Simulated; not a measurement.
# HfTe2 (P-3m1): notebook

The runs below take HfTe2 through single point, with PBEsol.

All numbers are computed with an electronic-structure code; they aren't measurements. Logs are shortened: lines on timing, memory, paths and dates and some standing lists are left out, and cuts for length are marked.

### Step 1. Starting point

The structure is trigonal, space group P-3m1 (No. 164). Conventional cell: a = 3.992 Å, b = 3.992 Å, c = 7.032 Å, α = 90.00°, β = 90.00°, γ = 120.00°. Hf (site symmetry -3m) is surrounded by 6 Te at 2.89 Å. Te (site symmetry 3m) has 3 Hf at 2.89 Å as nearest neighbours.

The cell is a database's computed one.

### Step 2. Single point, PBEsol, 30.42 Å³/atom (volume scaled by 0.94)

Input file input.yaml:

```yaml
crystal:
  lattice:
    - [3.9108997296, 0.0, 0.0]
    - [-1.9554498649, 3.3869385175, 0.0]
    - [0.0, 0.0, 6.8888048222]
  atoms:
    - { symbol: Hf, position: [0.0, 0.0, 0.0] }
    - { symbol: Te, position: [0.6666666667, 0.3333333333, 0.75269935] }
    - { symbol: Te, position: [0.3333333333, 0.6666666667, 0.24730065] }
kpoints:
  mp_grid: { grid: [8, 8, 4] }
scf:
  occupations: { method: fermi_dirac, width: 0.05 }
hamiltonian:
  xc: pbesol
  pseudopotentials: { kind: all_electron, lapw: { basis_error: 0.001 } }
output:
  forces: true
  stress: true
  eigenvalues: true
```

Potentials or basis: all-electron LAPW, scalar-relativistic.

On the command line:

```bash
> dft run input.yaml --threads 2 --pin off --max-ram 8192MiB --backend cpu --events-out ev --progress --plain --runs-dir out
```

The program printed:

```text
Warning: RAYON_NUM_THREADS=2 ignored (pool sized by the plan → 2); use --threads N
LAPW: plane waves up to 8.253 Å⁻¹, error target 1.0e-3 eV per atom; small_component_spin mean_spin; Te in spheres of 1.379 Å, 24 of its electrons in bands, Dirac shells []; Hf in spheres of 1.450 Å, 42 of its electrons in bands, Dirac shells [] (how accurate: hamiltonian.pseudopotentials.lapw.basis_error, Limitations)
Engine: dft, aarch64-unknown-linux-gnu
Pseudopotentials: kind: all_electron
Pseudopotential: Hf, LAPW, valence charge 42, lapw/all_electron/scalar/gaussian/Hf, Koelling and Harmon's equation, gaussian nucleus
Pseudopotential: Te, LAPW, valence charge 24, lapw/all_electron/scalar/gaussian/Te, Koelling and Harmon's equation, gaussian nucleus
Functional definition: PBEsol
  exchange = pbesol_x
  correlation = pbesol_c
Crystal: 3 atoms, lattice volume = 91.249 Å³
Basis set: ecut = 259.4914360560638 eV, 859 PW (Γ), exchange–correlation at level 2
Bands: 54, of which v1, the nominal top of the filled ones, is band 45 counted from 1 (44 counted from 0)
Symmetry: 12 space group operations
Space group: P-3m1 (ITA 164), of the structure as read, at distance tolerance 4.5e-5 Å
k-points: 35 of 256
Non-local potential: Hf, projectors of the file, none
Non-local potential: Te, projectors of the file, none
Initial density: superposition of atomic densities (chi_scale 0.1, normalization cell, long waves kept (reshape's long-wave potential 0.20 eV rms))
Initial wavefunctions: plane waves of lowest kinetic energy (no species holds an atomic orbital)
Functional: x = pbesol(κ = 0.804, μ = 0.12345679012345678), c = pbesol(β = 0.046)
iter 1 solved again at ethr=7.35e-4 eV; its pass at ethr=1.00e-1 eV (dr2=6.62e-1 eV) is discarded
SCF iter   1: F=—  HF=-779741.443883 eV  |F-HF|=—  |Δ(HF+E_count)|=         —  Δρ=2.23e-2  dr2=6.63e-1  ethr=7.35e-4  ⟨swp⟩=2.4  Hψ=11667  notcnv=0
preconditioner: auto → LDOS  [insulator: Δε(μ)=0.141 eV  Ē_g=12.545 eV  σ=0.050 eV  W_gap=0.56  n_scr=34 (ndim 8)  ℏωp=21.3 eV  f_vac=0.160  D(μ)=0.67/eV (n_scr^D=2)  ε∞_Penn≈3.9  β→1.0]
SCF iter   2: F=—  HF=-779741.471434 eV  |F-HF|=—  |Δ(HF+E_count)|=   2.76e-2  Δρ=1.26e-2  dr2=4.18e-1  ethr=7.35e-4  ⟨swp⟩=3.0  Hψ=6241  notcnv=0
iter 3 solved again at ethr=2.12e-5 eV; its pass at ethr=4.65e-4 eV (dr2=1.90e-2 eV) is discarded
SCF iter   3: F=—  HF=-779741.240813 eV  |F-HF|=—  |Δ(HF+E_count)|=   2.31e-1  Δρ=3.63e-3  dr2=1.89e-2  ethr=2.12e-5  ⟨swp⟩=2.0  Hψ=9776  notcnv=0
SCF iter   4: F=—  HF=-779741.201637 eV  |F-HF|=—  |Δ(HF+E_count)|=   3.92e-2  Δρ=1.60e-3  dr2=6.99e-3  ethr=2.10e-5  ⟨swp⟩=2.0  Hψ=5610  notcnv=0
SCF iter   5: F=—  HF=-779741.198789 eV  |F-HF|=—  |Δ(HF+E_count)|=         —  Δρ=4.97e-4  dr2=2.00e-4  ethr=7.77e-6  ⟨swp⟩=2.0  Hψ=5608  notcnv=0
the basis was enlarged: its passes take 416.5 KiB over the memory plan, 2 of 2 planned eigensolver slots
SCF iter   6: F=—  HF=-779741.198834 eV  |F-HF|=—  |Δ(HF+E_count)|=   4.51e-5  Δρ=1.21e-4  dr2=1.02e-5  ethr=2.22e-7  ⟨swp⟩=2.0  Hψ=5606  notcnv=0
SCF iter   7: F=—  HF=-779741.198841 eV  |F-HF|=—  |Δ(HF+E_count)|=   6.45e-6  Δρ=2.95e-5  dr2=5.50e-7  ethr=1.13e-8  ⟨swp⟩=2.4  Hψ=5625  notcnv=0
SCF iter   8: F=-779741.198841 eV  HF=-779741.198841 eV  |F-HF|=1.25e-8  |Δ(HF+E_count)|=   4.39e-7  Δρ=6.45e-6  dr2=4.46e-8  ethr=6.11e-10  ⟨swp⟩=3.0  Hψ=5722  notcnv=0
SCF 1 converged in 8 iterations: F = -779741.198841 eV  dr2 = 4.46e-8
SCF converged after 8 iterations
Free energy (F): -779741.198841 eV
Harris-Foulkes:  -779741.198841 eV  (|F-HF|=1.25e-8)
Internal energy: -779741.191636 eV  (E = F + TS)
E sigma→0 (E₀):  -779741.195239 eV
Entropy (-TS):   -0.007205 eV (-2.402 meV/atom)
Fermi energy:    12.487557 eV
--- Per-component energies (eV) ---
  E_band       = -6371.287379
  E_kinetic    = 846621.214688
  E_xc         = -17715.647996
  E_electrostatic = -1608646.758329  (all electrons and nuclei)
  E_smearing   = -0.007205  (= −TS)
  E_closure    = 0.000000  (closes the sum)
  E_atoms      = -779723.903876  (free atoms, spherical and without spin; not in F)
  Σ components = -779741.198841   (vs F -779741.198841, Δ=0.00e0)
  Basis errors (estimates in eV, not in F): energy 4.3e-4 per atom: plane waves 3.9e-4 (2.2e-4 summed), levels above the bands 1.1e-69, relativity 1.9e-8, radial functions 3.9e-5, core shells 1.7e-8; eigenvalues (radial functions only) 1.1e-6; not estimated: angular momenta, meshes, grids; target (lapw.basis_error) 1.0e-3; muffin-tin radii Te 1.379 Å, Hf 1.450 Å
--- Forces (eV/Å), atoms counted from 1 ---
  atom   1  Hf     0.00000000     0.00000000     0.00000000
  atom   2  Te     0.00000000     0.00000000    -0.67185252
  atom   3  Te    -0.00000000    -0.00000000     0.67185252
  max |Σ_I F_I| component: 1.16e-18 eV/Å
--- Stress (GPa, compression-positive) ---
        1.348481       0.000000       0.000000
        0.000000       1.348481      -0.000000
        0.000000      -0.000000       2.888163
  P = ⅓ Tr σ = 1.8617 GPa (18.617 kbar)
--- Band table (eV; the first three rows and the last of 35) ---
  k-point 0: bands = ["-361.3468", "-361.3468", "-361.3350", "-189.4414", "-189.4414", "-189.4348", "-189.4115", "-189.4115", "-146.2577", "-146.2577", "-96.3688", "-96.3688", "-96.3688", "-96.3688", "-96.3551", "-96.3551", "-50.1453", "-23.8428", "-23.8428", "-23.8377", "-23.8377", "-23.8186", "-23.8186", "-23.8170", "-23.8170", "-23.8107", "-23.8094", "-18.8042", "-18.7761", "-18.7761", "-0.1543", "-0.1335", "-0.1227", "-0.1135", "-0.1135", "-0.1098", "-0.1098", "0.1397", "1.6283", "7.3008", "10.2373", "10.2373", "12.3969", "12.9898", "12.9898", "13.3585", "13.4134", "13.4134", "16.8149", "16.8149", "16.9765", "17.0235", "20.0017", "20.0017"]
  k-point 1: bands = ["-361.3468", "-361.3468", "-361.3350", "-189.4414", "-189.4414", "-189.4348", "-189.4115", "-189.4115", "-146.2577", "-146.2577", "-96.3688", "-96.3688", "-96.3688", "-96.3688", "-96.3551", "-96.3551", "-50.1453", "-23.8431", "-23.8431", "-23.8374", "-23.8374", "-23.8186", "-23.8186", "-23.8171", "-23.8171", "-23.8105", "-23.8096", "-18.8042", "-18.7761", "-18.7761", "-0.1557", "-0.1340", "-0.1227", "-0.1135", "-0.1135", "-0.1098", "-0.1098", "0.2312", "1.4562", "7.7538", "10.2557", "10.2557", "11.2416", "12.9138", "12.9138", "13.4055", "13.4055", "13.8238", "16.9981", "16.9981", "17.0385", "17.9283", "20.0404", "20.0404"]
  k-point 2: bands = ["-361.3468", "-361.3468", "-361.3350", "-189.4414", "-189.4414", "-189.4348", "-189.4115", "-189.4115", "-146.2577", "-146.2577", "-96.3688", "-96.3688", "-96.3688", "-96.3688", "-96.3551", "-96.3551", "-50.1453", "-23.8434", "-23.8434", "-23.8371", "-23.8371", "-23.8186", "-23.8186", "-23.8171", "-23.8171", "-23.8101", "-23.8100", "-18.8042", "-18.7761", "-18.7761", "-0.1567", "-0.1344", "-0.1227", "-0.1135", "-0.1135", "-0.1098", "-0.1098", "0.3494", "1.2622", "8.4457", "10.1822", "10.2747", "10.2747", "12.8408", "12.8408", "13.3971", "13.3971", "13.9875", "17.1846", "17.1974", "17.1974", "18.9471", "20.0254", "20.0254"]
  k-point 34: bands = ["-361.3468", "-361.3468", "-361.3350", "-189.4414", "-189.4414", "-189.4348", "-189.4115", "-189.4115", "-146.2577", "-146.2577", "-96.3689", "-96.3689", "-96.3688", "-96.3688", "-96.3551", "-96.3551", "-50.1432", "-23.8433", "-23.8389", "-23.8371", "-23.8351", "-23.8187", "-23.8186", "-23.8173", "-23.8163", "-23.8064", "-23.8062", "-18.8508", "-18.8248", "-18.7723", "-0.1358", "-0.1353", "-0.1258", "-0.1162", "-0.1162", "-0.1144", "-0.1091", "1.8463", "1.9817", "7.8547", "8.5070", "8.9877", "9.7239", "10.3748", "10.6420", "13.7051", "14.5557", "14.6692", "16.4387", "17.4411", "18.0412", "18.5307", "19.4492", "19.6554"]
```

Wall time 21 s (2 threads of Arm Neoverse V1, shared host); peak memory 0.52 GiB.

Results:

* Free energy: -779741.1988 eV
* Pressure: 1.9 GPa
* Largest force: 0.672 eV/Å
* Band gap on the k mesh: none (metal or under the smearing width)

Caveat: this functional lacks dispersion, which binds the layers, so the pressure and a relaxed spacing across them are unreliable.

### Step 3. Single point, PBEsol, 31.06 Å³/atom (volume scaled by 0.96)

input.yaml: that of step 2 with these lines changed.

```diff
@@ -2,5 +2,5 @@
   lattice:
-    - [3.9108997296, 0.0, 0.0]
-    - [-1.9554498649, 3.3869385175, 0.0]
-    - [0.0, 0.0, 6.8888048222]
+    - [3.9384421845, 0.0, 0.0]
+    - [-1.9692210923, 3.4107909831, 0.0]
+    - [0.0, 0.0, 6.9373191306]
   atoms:
```

Potentials or basis: all-electron LAPW, scalar-relativistic.

On the command line:

```bash
> dft run input.yaml --threads 2 --pin off --max-ram 8192MiB --backend cpu --events-out ev --progress --plain --runs-dir out
```

It took 20 s on 2 threads of Arm Neoverse V1, shared host; peak memory 0.52 GiB.

The run converged. Its results:

```yaml
Free_energy: -779741.2127 eV
Pressure: 0.5 GPa
Largest_force: 0.429 eV/Å
Band_gap_on_the_k_mesh: none (metal or under the smearing width)
```

Caveat: this functional lacks dispersion, which binds the layers, so the pressure and a relaxed spacing across them are unreliable.

### Step 4. Single point, PBEsol, 31.71 Å³/atom (volume scaled by 0.98)

input.yaml: that of step 3 with these lines changed.

```diff
@@ -2,5 +2,5 @@
   lattice:
-    - [3.9384421845, 0.0, 0.0]
-    - [-1.9692210923, 3.4107909831, 0.0]
-    - [0.0, 0.0, 6.9373191306]
+    - [3.965604713, 0.0, 0.0]
+    - [-1.9828023566, 3.4343144229, 0.0]
+    - [0.0, 0.0, 6.9851642227]
   atoms:
```

On the command line:

```bash
> dft run input.yaml --threads 2 --pin off --max-ram 8192MiB --backend cpu --events-out ev --progress --plain --runs-dir out
```

Wall time 20 s (2 threads of Arm Neoverse V1, shared host); peak memory 0.51 GiB.

Results (log left out):

```yaml
Free_energy: -779741.2102 eV
Pressure: -0.8 GPa
Largest_force: 0.202 eV/Å
Band_gap_on_the_k_mesh: none (metal or under the smearing width)
```

Caveat: this functional lacks dispersion, which binds the layers, so the pressure and a relaxed spacing across them are unreliable.

### Step 5. Single point, PBEsol, 32.36 Å³/atom

input.yaml: that of step 4 with these lines changed.

```diff
@@ -2,5 +2,5 @@
   lattice:
-    - [3.965604713, 0.0, 0.0]
-    - [-1.9828023566, 3.4343144229, 0.0]
-    - [0.0, 0.0, 6.9851642227]
+    - [3.9924001523, 0.0, 0.0]
+    - [-1.9962000762, 3.457519954, 0.0]
+    - [0.0, 0.0, 7.03236271]
   atoms:
```

On the command line:

```bash
> dft run input.yaml --threads 2 --pin off --max-ram 8192MiB --backend cpu --events-out ev --progress --plain --runs-dir out
```

Wall time 19 s (2 threads of Arm Neoverse V1, shared host); peak memory 0.51 GiB.

Results (log left out):

| Property | Result |
| --- | --- |
| Free energy | -779741.1930 eV |
| Pressure | -2.0 GPa |
| Largest force | 0.008 eV/Å |
| Band gap on the k mesh | none (metal or under the smearing width) |

Caveat: this functional lacks dispersion, which binds the layers, so the pressure and a relaxed spacing across them are unreliable.

### Step 6. Single point, PBEsol, 33.00 Å³/atom (volume scaled by 1.02)

input.yaml: that of step 5 with these lines changed.

```diff
@@ -2,5 +2,5 @@
   lattice:
-    - [3.9924001523, 0.0, 0.0]
-    - [-1.9962000762, 3.457519954, 0.0]
-    - [0.0, 0.0, 7.03236271]
+    - [4.018840659, 0.0, 0.0]
+    - [-2.0094203295, 3.4804181045, 0.0]
+    - [0.0, 0.0, 7.0789360057]
   atoms:
```

Potentials or basis: all-electron LAPW, scalar-relativistic.

On the command line:

```bash
> dft run input.yaml --threads 2 --pin off --max-ram 8192MiB --backend cpu --events-out ev --progress --plain --runs-dir out
```

Wall time 19 s (2 threads of Arm Neoverse V1, shared host); peak memory 0.51 GiB.

Results (log left out):

```yaml
Free_energy: -779741.1624 eV
Pressure: -3.0 GPa
Largest_force: 0.204 eV/Å
Band_gap_on_the_k_mesh: none (metal or under the smearing width)
```

Caveat: this functional lacks dispersion, which binds the layers, so the pressure and a relaxed spacing across them are unreliable.

### Step 7. Single point, PBEsol, 33.65 Å³/atom (volume scaled by 1.04)

input.yaml: that of step 6 with these lines changed.

```diff
@@ -2,5 +2,5 @@
   lattice:
-    - [4.018840659, 0.0, 0.0]
-    - [-2.0094203295, 3.4804181045, 0.0]
-    - [0.0, 0.0, 7.0789360057]
+    - [4.0449377581, 0.0, 0.0]
+    - [-2.0224688791, 3.5030188553, 0.0]
+    - [0.0, 0.0, 7.1249044107]
   atoms:
```

On the command line:

```bash
> dft run input.yaml --threads 2 --pin off --max-ram 8192MiB --backend cpu --events-out ev --progress --plain --runs-dir out
```

Run time: 20 s. Hardware: 2 threads of Arm Neoverse V1, shared host; peak memory 0.51 GiB.

It converged, with:

| Property | Result |
| --- | --- |
| Free energy | -779741.1198 eV |
| Pressure | -4.0 GPa |
| Largest force | 0.387 eV/Å |
| Band gap on the k mesh | none (metal or under the smearing width) |

Caveat: this functional lacks dispersion, which binds the layers, so the pressure and a relaxed spacing across them are unreliable.

### Step 8. Single point, PBEsol, 34.30 Å³/atom (volume scaled by 1.06)

input.yaml: that of step 7 with these lines changed.

```diff
@@ -2,5 +2,5 @@
   lattice:
-    - [4.0449377581, 0.0, 0.0]
-    - [-2.0224688791, 3.5030188553, 0.0]
-    - [0.0, 0.0, 7.1249044107]
+    - [4.0707023875, 0.0, 0.0]
+    - [-2.0353511938, 3.5253316789, 0.0]
+    - [0.0, 0.0, 7.170287191]
   atoms:
```

On the command line:

```bash
> dft run input.yaml --threads 2 --pin off --max-ram 8192MiB --backend cpu --events-out ev --progress --plain --runs-dir out
```

Wall time 20 s (2 threads of Arm Neoverse V1, shared host); peak memory 0.51 GiB.

Results (log left out):

| Quantity | Value |
| --- | --- |
| Free energy | -779741.0664 eV |
| Pressure | -4.8 GPa |
| Largest force | 0.558 eV/Å |
| Band gap on the k mesh | none (metal or under the smearing width) |

Caveat: this functional lacks dispersion, which binds the layers, so the pressure and a relaxed spacing across them are unreliable.
